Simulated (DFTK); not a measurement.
Set up this calculation in DFTK 0.8.2, as the native input.

```
Task                         : equation of state
Functional                   : PBEsol
Potentials or basis          : dojo.nc.sr.pbesol.v0_4_1.standard.upf (PBEsol)
Cutoff                       : 1143 eV
k mesh                       : 9 × 9 × 9
Occupations                  : fermi-dirac, width 0.05 eV
Spin                         : no spin polarisation
Valence electrons            : Ru 16, Ti 12
Volume scales                : [0.94, 0.96, 0.98, 1.0, 1.02, 1.04, 1.06]
SCF tolerance on the density : 1e-06
```

TiRu:

```xyz
2
Lattice="3.0670 0.0000 0.0000 0.0000 3.0670 0.0000 0.0000 0.0000 3.0670" Properties=species:S:1:pos:R:3 pbc="T T T"
Ru    0.0000    0.0000    0.0000
Ti    1.5335    1.5335    1.5335
```

The input as run:

run.jl

```julia
using DFTK
using PseudoPotentialData
using Unitful, UnitfulAtomic
using LinearAlgebra, Printf
include("save.jl")
disable_threading()

# lattice vectors are the columns
lattice = austrip(1u"Å") * [         3.067            0.0            0.0;
                      0.0          3.067            0.0;
                      0.0            0.0          3.067]
symbols   = [:Ru, :Ti]
positions = [[0.0, 0.0, 0.0],
             [0.5, 0.5, 0.5]]
pseudopotentials = PseudoFamily("dojo.nc.sr.pbesol.v0_4_1.standard.upf")
elements = Dict(s => ElementPsp(s, pseudopotentials) for s in unique(symbols))
atoms    = [elements[s] for s in symbols]

build_model(lattice, positions; symmetries=true) =
    model_DFT(lattice, atoms, positions;
              functionals=PBEsol(),
              temperature=austrip(0.05u"eV"),
              smearing=Smearing.FermiDirac(),
              symmetries)
Ecut  = 42.0  # hartree
kgrid = [9, 9, 9]
tol   = 1e-6
to_GPa = ustrip(uconvert(u"GPa", 1u"hartree/bohr^3"))

results["points"] = []
for scale in [0.94, 0.96, 0.98, 1.0, 1.02, 1.04, 1.06]
    println("\n=== scale = ", scale)
    model = build_model(cbrt(scale) * lattice, positions)
    basis = PlaneWaveBasis(model; Ecut, kgrid)
    t0 = time()
    scfres = self_consistent_field(basis;
                                   tol,
                                   nbandsalg=AdaptiveBands(model; n_bands_converge=19))
    seconds = time() - t0
    @printf "SCF: %d iterations, %.1f s\n" scfres.n_iter seconds
    forces = compute_forces_cart(scfres)
    stress = compute_stresses_cart(scfres)
    @printf "V = %.5f Å^3  F = %.8f Ha  max force = %.5f eV/Å  p = %.4f GPa\n" ustrip(auconvert(u"Å^3", model.unit_cell_volume)) scfres.energies.total ustrip(auconvert(u"eV/Å", maximum(norm, forces))) (-tr(stress) / 3 * to_GPa)
    push!(results["points"], save_scf!(scfres; forces, stress, d=Dict{String,Any}("seconds" => seconds, "n_matvec" => get(scfres, :n_matvec, 0))))
end

# third-order Birch-Murnaghan fit in x = V^(-2/3)
V = [0.94, 0.96, 0.98, 1.0, 1.02, 1.04, 1.06] * abs(det(lattice))
E = [p["total"] for p in results["points"]]
x = V .^ (-2 / 3)
c = [x .^ 0 x x .^ 2 x .^ 3] \ E
Δ = c[3]^2 - 3c[2] * c[4]
if Δ > 0
    x0 = (-c[3] + sqrt(Δ)) / 3c[4]
    B0 = 4 / 9 * x0^(7 / 2) * (2c[3] + 6c[4] * x0)
    @printf "V0 = %.4f Å^3  B0 = %.2f GPa\n" ustrip(auconvert(u"Å^3", x0^(-3 / 2))) B0 * to_GPa
end
```

Potentials or basis: dojo.nc.sr.pbesol.v0_4_1.standard.upf (PBEsol).

The run is started by

```bash
$ julia --threads=1 run.jl  # save.jl only writes the numbers to a file and isn't shown; printed stress counts tension as positive; times include loading and compiling
```

It gave:

```
Equilibrium volume                      : 14.15 Å³/atom
Bulk modulus                            : 236 GPa
Pressure derivative of the bulk modulus : 4.4
```

It took 14 min on 1 thread of Intel(R) Xeon(R) Platinum 8259CL CPU @ 2.50GHz (Skylake/Cascade Lake), with other jobs on the host, peak memory 1.7 GiB.
